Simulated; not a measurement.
Calculated ¹⁷O nuclear quadrupole resonance for ScP3H6O12

Cell: a computed structure from the Materials Project (it need not be an observed phase), taken as it stands.

Space group R3c:H (No. 161); a = 8.3158, c = 26.6385 Å, γ = 120.00°.

| site | Wyckoff | site symmetry | x | y | z |
| --- | --- | --- | --- | --- | --- |
| Sc | 6a | 3. | 0.0000 | 0.0000 | 0.0815 |
| H3 | 18b | 1 | 0.1303 | 0.4125 | 0.4912 |
| H9 | 18b | 1 | 0.2012 | 0.3767 | 0.3913 |
| P | 18b | 1 | 0.3361 | 0.3196 | 0.4979 |
| O21 | 18b | 1 | 0.4339 | 0.2720 | 0.4582 |
| O27 | 18b | 1 | 0.2299 | 0.1697 | 0.5360 |
| O33 | 18b | 1 | 0.2117 | 0.3858 | 0.4689 |
| O39 | 18b | 1 | 0.8168 | 0.1750 | 0.1931 |

One atom of each set is listed; the run and its k-mesh use a cell of 44 atoms with edges of 10.09, 10.09, 10.09 Å.

Computed with an electronic-structure code: DFT, r2SCAN, plane waves and PAW, scalar-relativistic, 500 eV cutoff, Γ-centred 3×3×3 k-points, Fermi–Dirac smearing 0.02 eV.

¹⁷O: I = 5/2, Q = -25.58 mb (year-2017 value). Static lattice, zero field.

(1) At which frequencies do the ¹⁷O NQR lines lie?

## Answers

(1) For I = 5/2 and η = 0 the lines are 3|C_Q|/20 and twice that; η pulls their ratio below 2. At large η the states mix, and weaker lines appear at sums of the main ones; lines under 5 % of the strongest are left out.

```csv
site,atoms,V_zz (10²¹ V/m²),C_Q (MHz),η,line frequencies (MHz)
O21,6,9.18,-5.68,0.08,"0.858, 1.70"
O27,6,9.20,-5.69,0.15,"0.875, 1.70"
O33,6,12.48,-7.72,0.95,"1.97, 2.06, 4.03"
O39,6,13.29,-8.22,0.98,"2.15, 2.18, 4.33"
```

At O21 and O27 V_zz points along the shorter of its two bonds, to P (within 4°) in each case.

The largest force is 0.8 eV/Å, so the atoms aren't at the calculated equilibrium and relaxing them would move these values.

Time and hardware: a run of the calculation behind this (44 atoms in its input) took 3.9 min on one thread of Arm Neoverse V1. Launch command: `dft run input.yaml --threads 1 --pin off --max-ram 2560MiB --backend cpu --events-out ev --progress --plain --runs-dir out`. The host was shared, and the program was a development build.
